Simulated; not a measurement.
## SCF settings study, Ni

System: Ni, a measured crystal structure (space group Fm-3m); the cell holds 1 atom. Source: COD entry 9012980, which need not be the ambient phase.

```xyz
1
Lattice="0.0000 1.7671 1.7671 1.7671 0.0000 1.7671 1.7671 1.7671 0.0000" Properties=species:S:1:pos:R:3 pbc="T T T"
Ni    0.0000    0.0000    0.0000
```

Atoms are numbered from 1 in the order listed.

Level of theory: development build ahead of 0.2.0, DFT, PBE, PAW, plane waves, scalar-relativistic.

```
Plane-wave cutoff : 420 eV
k-point mesh      : 13×13×13 (Γ-centred)
Occupations       : Fermi–Dirac smearing, 0.05 eV
Spin              : collinear, starting moments Ni1 2.00 μB
```

Moments by site are taken inside atomic spheres; the rest lies between them.

The starting density is a sum of atomic densities. β is the mixing step of the charge; the magnetisation has a step of its own, which the program sets unless it is named.

A small moment in a metal is sensitive to the mesh and the smearing. With one magnetic atom in the cell its copies can only be parallel; orders in a larger cell may lie lower. Only one magnetic start was run, with no search, so the state need not be the lowest.

Launched as:
```sh
dft run input.yaml --threads 2 --pin off --max-ram 5120MiB --backend cpu --events-out ev --progress --plain --runs-dir out
```

Machine: 2 threads of Intel(R) Xeon(R) 6975P-C (Granite Rapids), on a shared host.

One run per row. The search for lower states is off throughout, and rows that name a mixer don't switch to direct minimisation unless they say so. “A, then B” is a new run with the settings A changed by B. Counts include iterations that the program adds to test a close or to solve more bands, and some failed runs stop two short of their limit.

| settings | iteration limit | outcome | wall time (s) | result against the default run |
| --- | --- | --- | --- | --- |
| default SCF settings | default | converged in 9 iterations | 1.4 | reference |
| unknown mixer pulay2 | default | input refused | 0.03 | YAML parse error: error: line 20 column 24: unknown variant `pulay2`, expected one of auto, anderson, broyden, msr1 [...] |
| cutoff 350 eV | 80 | converged in 9 iterations | 1.1 | free energy shifted by +15.5 meV/atom, pressure -2.5 GPa against -2.6 |
| direct minimisation | 150 | converged in 12 iterations | 2.5 | the same free energy |
| misspelt key scf.mixing.betta | default | input refused | 0.03 | YAML parse error: error: line 20 column 13: unknown field `betta`, expected one of algorithm, preconditioner, beta, beta_mag, beta_mag_transverse, tau, ndim, q_tf, eps_inf, rho_ref, vacuum_switching, restart, globalisation, [...] |
| Broyden, β 0.4, magnetisation mixing 1.6 | 80 | converged in 15 iterations | 1.5 | the same free energy |
| Broyden, β 3.0, history 8 | 80 | input refused | 0.03 | invalid value for `scf.mixing.beta`: must be finite and in (0, 1]; got 3 |
| Broyden, β 3.0, history 8, then β lowered to 0.75 | 80 | converged in 13 iterations | 1.2 | the same free energy |
| MSR1 mixing, preconditioner Kerker | 80 | converged in 10 iterations | 1.3 | the same free energy |
| density-residual threshold 1e-3 eV | default | converged in 7 iterations | 1.1 | the same free energy, the program's other tests kept it going past the loose threshold |
| cold smearing, width 0.05 eV | 80 | converged in 10 iterations | 1.1 | free energy shifted by +6.4 meV/atom, zero-width estimate shifted by -0.3 meV/atom, pressure -2.8 GPa against -2.6 |
| 1 band beyond the filled ones | 80 | converged in 9 iterations | 0.97 | the same free energy |

With the default settings (MSR1 mixing, preconditioner none) the run converges, spin-polarised, site moments Ni1 0.67 μB, total 0.63 μB per cell, no gap on the k-mesh. At the default threshold and band count the same state takes 9 iterations at best (“default SCF settings”) and 15 at worst (“Broyden, β 0.4, magnetisation mixing 1.6”). 3 of 12 runs gave no result.
